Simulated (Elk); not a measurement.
**Density of states of RbBr**

```cif
data_structure
_symmetry_space_group_name_H-M 'Pm-3m'
_symmetry_Int_Tables_number 221
_cell_length_a 4.1261
_cell_length_b 4.1261
_cell_length_c 4.1261
_cell_angle_alpha 90.000
_cell_angle_beta 90.000
_cell_angle_gamma 90.000
_cell_volume 70.24
loop_
_atom_site_label
_atom_site_type_symbol
_atom_site_symmetry_multiplicity
_atom_site_Wyckoff_symbol
_atom_site_fract_x
_atom_site_fract_y
_atom_site_fract_z
_atom_site_occupancy
Rb1 Rb 1 a 0.00000 0.00000 0.00000 1
Br1 Br 1 b 0.50000 0.50000 0.50000 1
```

The runs use the primitive cell with vectors (4.126, 0.000, 0.000), (0.000, 4.126, 0.000), (0.000, 0.000, 4.126) Å, to which the k mesh refers.

Structure from Materials Project entry mp-23303 (possibly hypothetical), not relaxed further.

Computed with DFT, PBE, all-electron APW+lo, Dirac cores, scalar-relativistic bands (Elk 11.2.3 with local patches).

Settings: a Γ-centred 6×6×6 k mesh, Fermi–Dirac smearing of 0.0272 eV, R·Kmax = 8 on the mean sphere radius, lmax = 10, no spin polarisation; local orbitals for empty d or f shells were added to the species files; no run of a second program bears this one out, and levels, gaps and moments can depend on Elk's basis and start.

States per eV and cell, averaged over 0.6 eV, from -9.6 to 5.8 eV, with energies (bin centres) from the valence-band top; empty bins are left out. The partial columns, the largest 3 alone, are parts inside the muffin-tin spheres by angular momentum, or the part between the spheres (interstitial), summed over atoms of an element.

```
E (eV)  total  Rb p  Br p  interstitial
  -9.4   5.77  5.09  0.01          0.64
  -8.8   4.60  4.10  0.01          0.47
  -1.9   0.09  0.00  0.05          0.04
  -1.3   3.06  0.05  1.78          1.19
  -0.7   4.13  0.06  2.60          1.43
  -0.2   3.08  0.02  2.11          0.93
   0.4   0.01  0.00  0.00          0.00
   4.5   0.03  0.00  0.00          0.02
   5.0   0.14  0.00  0.01          0.10
   5.6   0.59  0.01  0.03          0.42
```

Question: Which of the resolved shells contributes most in the top eV of the valence band?

Answer: Br p, with 65 % of all states there; Rb p follows with 1 %.

Timing: the Elk run behind this (2 atoms in its input) took 65 s on one thread of Arm Neoverse V1. The command was `OMP_NUM_THREADS=1 elk`. The host was shared with other jobs, which can slow a run.
